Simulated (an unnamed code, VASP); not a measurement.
**Two plane-wave programs on V**

File INCAR:

```
ALGO = Normal
EDIFF = 1E-7
EDIFFG = -0.005
ENCUT = 600
GGA = RP
IBRION = 2
ISIF = 3
ISMEAR = -1
ISPIN = 2
IVDW = 12
LASPH = True
LCHARG = False
LMAXMIX = 4
LORBIT = 11
LREAL = False
LWAVE = False
MAGMOM = 2
NELM = 100
NSW = 60
PREC = Accurate
SIGMA = 0.05
```

The input KPOINTS:

```
k-points
0
Gamma
  12 12 12
```

File POSCAR:

```
V
1.0
   -1.5143500000      1.5143500000      1.5143500000
    1.5143500000     -1.5143500000      1.5143500000
    1.5143500000      1.5143500000     -1.5143500000
V
1
Direct
    0.0000000000      0.0000000000      0.0000000000
```

Contents of input.yaml:

```yaml
crystal:
  lattice:
    - [-1.51435, 1.51435, 1.51435]
    - [1.51435, -1.51435, 1.51435]
    - [1.51435, 1.51435, -1.51435]
  atoms:
    - { symbol: V, position: [0.0, 0.0, 0.0], spin: 2.0 }
hamiltonian:
  xc: rpbe
  pseudopotentials: { kind: paw }
  dispersion: d3bj
magnetization:
  spin_polarized: true
kpoints:
  mp_grid: { grid: [12, 12, 12] }
scf:
  occupations: { method: fermi_dirac, width: 0.05 }
output:
  forces: true
  stress: true
  write_density: true
  write_potential: true
  elf: true
  volumetric_format: npy
relax:
  f_tol: 0.01
  max_steps: 40
  cell: { stress_tol: 0.05 }
```

Alike in both runs: task relaxation of cell and atoms; functional RPBE; dispersion D3(BJ); k mesh 12 × 12 × 12; occupations fermi-dirac, width 0.05 eV; collinear spin, ferromagnetic start.

```csv
,VASP,unnamed code
version,VASP 6.6.1,unnamed code
potentials or method,"VASP PAW PBE potentials, release 64 (V_sv)",unnamed-code PAW
plane-wave cutoff (eV),600,420
valence electrons in the cell,13,13
```

|  | VASP | unnamed code | unnamed code less VASP |
| --- | --- | --- | --- |
| gap on the k mesh at the Fermi level, each at its own relaxed structure (eV) | none | none | - |
| net moment per atom (μB) | 0.00 | 0.00 | 0.000 |
| relaxed volume (Å³/atom) | 10.72 | 10.69 | -0.031 |
| relaxed cell length with the largest relative difference (Å) | 2.406 | 2.404 | -0.0024 |
| energy change over the relaxation (meV/atom) | -551 | -557 | -6.5 |

A gap of «none» marks a metal or a gap that the smearing closes.

Caveats: the volume moved by over 15 %; the volume moved by -23 % from the deposited cell, more than functionals usually miss; pairwise dispersion overbinds metals, which lowers pressure and volume; the PAW data sets were made with another functional, which shifts forces and pressure a little (VASP); the plane-wave basis is chosen anew once the cell has moved, so the energies of steps on either side of that aren't comparable (unnamed code); the PAW data sets come from PBE, with cores solved anew for the run's functional, which leaves a small shift of forces and pressure (unnamed code); the starting moments weren't kept (unnamed code).

Run times:

|  | VASP | unnamed code |
| --- | --- | --- |
| wall time | not given | 11 s |
| run on | 1 core | 2 threads |
| processor | Intel Xeon 6975P-C (Granite Rapids) | Intel Xeon at 2.7 GHz |
| launch command | `mpirun -np 1 vasp_std > vasp.out` | `dft run input.yaml --threads 2 --pin off --max-ram 5632MiB --backend cpu --events-out ev --progress --plain --runs-dir out` |

Each time is that of a single run on a shared host, so it is rough. The unnamed code's time covers its whole relaxation, of 8 steps. The unnamed code was a development build. These times show the scale of the cost.
